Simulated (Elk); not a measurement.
## Compton profiles of HgSe (F-43m)

```
CELL_PARAMETERS angstrom
0.00000 3.03900 3.03900
3.03900 0.00000 3.03900
3.03900 3.03900 0.00000
ATOMIC_POSITIONS crystal
Hg 0.00000 0.00000 0.00000
Se 0.75000 0.75000 0.75000
```

Computed, not measured; unless marked otherwise by PBEsol, all-electron APW+lo in Elk 11.2.3 with local patches, scalar-relativistic. k mesh 8×8×8, Fermi-Dirac smearing of 0.027 eV, RKmax 7.5. Cell and positions are as listed in the database, not relaxed.

The momentum density of the 34 electrons in bands (cores left out) is summed up to 8 bohr⁻¹ and integrated over planes: J(p) = ∬ ρ(p) d²p⊥, in electrons a cell per bohr⁻¹, impulse approximation, no correlation correction.

(1) What are the directional profiles (Cartesian directions)?

(2) How many electrons have |p| along the first direction under 4 bohr⁻¹?

## Answers

(1) 

```csv
p (bohr⁻¹),J[100],J[110],J[111]
0.00,10.662,10.476,10.612
0.25,10.261,10.189,10.088
0.50,8.829,8.878,8.978
0.75,6.975,7.185,7.106
1.00,5.509,5.422,5.465
1.25,4.561,4.550,4.553
1.50,3.777,3.803,3.767
1.75,3.103,3.067,3.090
2.00,2.520,2.521,2.515
2.25,2.035,2.042,2.025
2.50,1.642,1.633,1.631
2.75,1.332,1.333,1.331
3.00,1.092,1.099,1.100
3.25,0.910,0.907,0.918
3.50,0.774,0.771,0.776
3.75,0.667,0.670,0.664
4.00,0.579,0.578,0.574
```

(2) Twice the area under J[100] is 29.80 (the cutoff trims the planes, and the coarse grid in p adds an error of a per cent or so) of 34; the rest lies at higher momentum, in the tails that orthogonality to the cores and any tightly bound shells give, or beyond the cutoff.

Keep in mind: no spin-orbit coupling on heavy atoms; this read-out of Elk was held against a second program or published values on a few crystals only; momentum cutoff trims the tails of tight shells; anisotropy of a metal carries mesh noise.

The Elk run behind this (2 atoms in its input, one SCF iteration) took 2.1 min on one thread of Arm Neoverse V1. Launch command: `OMP_NUM_THREADS=1 elk`. The host was shared with other jobs, which can slow a run.
